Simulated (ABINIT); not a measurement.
The system is PbO (Litharge).

```
Pb O
1.0
     3.99000    0.00000    0.00000
     0.00000    3.99000    0.00000
     0.00000    0.00000    5.01000
Pb O
2 2
Direct
  0.50000 0.00000 0.76000
  0.00000 0.50000 0.24000
  0.50000 0.50000 0.00000
  0.00000 0.00000 0.00000
```

Program: ABINIT 10.8.3 (patched build). Alike in all runs: task single point; no spin polarisation; cell as given; cutoff (eV) 626; smearing fermi-dirac 0.05 eV.

Question: Order these runs on this cell by their pressure, lowest first.
A. level PBEsol; potentials or basis JTH PAW PBE v2.0; k mesh 4 × 4 × 4
B. level PBE; potentials or basis JTH PAW PBE v2.0; k mesh 4 × 4 × 4
C. level LDA; potentials or basis JTH PAW LDA v2.0; k mesh 6 × 6 × 5

Answer: C (-3.7 GPa), A (-0.7 GPa), B (3.0 GPa).

Caveats: the PAW data sets were made with another functional, which shifts forces and pressure a little (some runs).

Not every run made on this cell is shown here.

Wall time of the runs with 4 atoms in the input: PBE single point, 2.6 min; PBEsol single point, 2.9 min; LDA single point, 4 min. They ran on one thread of Intel Xeon at 2.7 GHz. Each time covers all that its run computed. The hosts were shared, so the times are rough.
